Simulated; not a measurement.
# Step by step: K2Se, relaxation of cell and atoms

These are results of DFT, LDA, all-electron LAPW, scalar-relativistic, not measurements.

Command: `dft run input.yaml --threads 1 --pin off --max-ram 3072MiB --backend cpu --events-out ev --progress --plain --runs-dir out` The run took 9.7 s on 1 thread of Arm Neoverse V2 (shared host), peak memory 0.27 GiB.

```yaml
crystal:
  lattice:
    - [0.0, 3.7596514852, 3.7596514852]
    - [3.7596514852, 0.0, 3.7596514852]
    - [3.7596514852, 3.7596514852, 0.0]
  atoms:
    - { symbol: K, position: [0.25, 0.25, 0.25] }
    - { symbol: K, position: [0.75, 0.75, 0.75] }
    - { symbol: Se, position: [0.0, 0.0, 0.0] }
kpoints:
  mp_grid: { grid: [6, 6, 6] }
scf:
  occupations: { method: fermi_dirac, width: 0.02 }
hamiltonian:
  xc: lda
  pseudopotentials: { kind: all_electron, lapw: { basis_error: 0.001 } }
output:
  forces: true
  stress: true
relax:
  f_tol: 0.005
  max_steps: 80
  cell: {}
```

The cell comes from COD entry 9009057, which wasn't checked; take it as a given geometry. The listed cell was then made from it by scaling, straining or moving an atom.

Each frame lists the cell vectors (Å), then Cartesian positions (Å); symmetry keeps all forces zero. Free energies count from the first step, -98729.7231 eV.

The walk took 4 evaluations in all; steps that aren't listed are left out.

Step 1: E = 0.0 meV, P = -0.50 GPa

```
cell 0.0000 3.7597 3.7597 3.7597 0.0000 3.7597 3.7597 3.7597 0.0000
K     1.8798    1.8798    1.8798
K     5.6395    5.6395    5.6395
Se    0.0000    0.0000    0.0000
```

Step 2: E = -3.6 meV, P = -0.22 GPa

```
cell 0.0000 3.7410 3.7410 3.7410 0.0000 3.7410 3.7410 3.7410 0.0000
K     1.8705    1.8705    1.8705
K     5.6116    5.6116    5.6116
Se    0.0000    0.0000    0.0000
```

(1) How does the relaxation end?

Results:

(1) It converges, with a = 7.453 Å, b = 7.453 Å, c = 7.453 Å, α = 90.00°, β = 90.00°, γ = 90.00° (conventional cell, space group Fm-3m). The last solve (on a basis chosen afresh for the final cell, so its energy is not quite comparable) gives E = -4.4 meV, P = 0.01 GPa:
```
cell 0.0000 3.7265 3.7265 3.7265 0.0000 3.7265 3.7265 3.7265 0.0000
K     1.8632    1.8632    1.8632
K     5.5897    5.5897    5.5897
Se    0.0000    0.0000    0.0000
```
